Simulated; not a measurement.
The elements of this relaxed trial crystal are hidden behind letters.

```
lattice vectors (Å)
   3.1565    0.0000    0.0000
   0.3709    3.8165    0.0000
   0.3817    1.6167    5.1612
fractional positions
X 0.2923 0.3829 0.1586
X 0.7279 0.7232 0.3765
Z 0.2536 0.0551 0.7680
Q 0.7640 0.6807 0.9630
Q 0.6455 0.4564 0.8120
```

All numbers below come from DFT PBE, scalar-relativistic, plane waves, PAW. Cutoff 420 eV, Γ-centred 12×10×8 mesh (5-atom cell), Gaussian smearing of 0.10 eV, no spin polarisation.

* Space group: P1 (No. 1)
* Conventional cell: a = 3.156 Å, b = 3.834 Å, c = 5.422 Å, α = 72.3°, β = 86.0°, γ = 84.4°
* Volume per atom: 12.43 Å³
* Density: 3.56 g/cm³
* Energy over the elements: −0.38 eV/atom
* Gap on the 12×10×8 mesh of the 5-atom cell: 0 eV (the bands overlap slightly)

Energies are uncorrected and count from the elements' standard states at the same level.

Task: X is an s-block element of period 2, Z is a d-block element of period 5 and Q is a p-block element of period 2. Which elements are they?

Result: X = Li, Z = Zr, Q = N, so the formula is Li2ZrN2. Density times volume gives a mean mass of 3.56 × 12.43/1.6605 = 26.6 u per atom, and this set has 26.6 u. Around Li on its first site lie 3 N at 2.00–2.09 Å, 2 Li at 2.54–2.55 Å, 1 Li at 2.73 Å, 2 Zr at 2.79 Å, 1 N at 2.81 Å, 3 Li at 3.12–3.16 Å and 1 Zr at 3.16 Å; around Zr lie 3 N at 2.14–2.20 Å, 2 N at 2.39–2.45 Å, 2 Li at 2.79 Å, 4 Li at 3.03–3.21 Å, 2 N at 3.08–3.14 Å, 2 Zr at 3.16 Å and 1 Li at 3.38 Å; N on its first site is surrounded by 1 N at 1.44 Å, 2 Li at 2.00–2.09 Å, 2 Zr at 2.16–2.20 Å and 1 Li at 2.29 Å; 2 more sites not described. Other sets within the hints have nearly the same mass, so mass alone doesn't settle it; this one was computed.

The zero gap may come from the functional, which often closes small gaps, or the cell may be a true semimetal. Another cell of Li2ZrN2 relaxed alike, in P-3m1 (a Materials Project cell), lies 0.75 eV/atom lower, so this cell isn't the stable form at this level.

Wall times with 5 atoms in the input, where recorded: PBE single point (2 runs), 11 to 74 s each; PBE cell relaxation (4 runs), 39 s to 14 min each. They ran on one thread of Intel Xeon at 2.5 GHz (Skylake/Cascade Lake). Launch command: `dft run input.yaml --threads 1 --pin off --max-ram 2560MiB --backend cpu --events-out ev --progress --plain --runs-dir out`. This isn't a like-for-like benchmark. The hosts were shared with other jobs. The program was a development build.
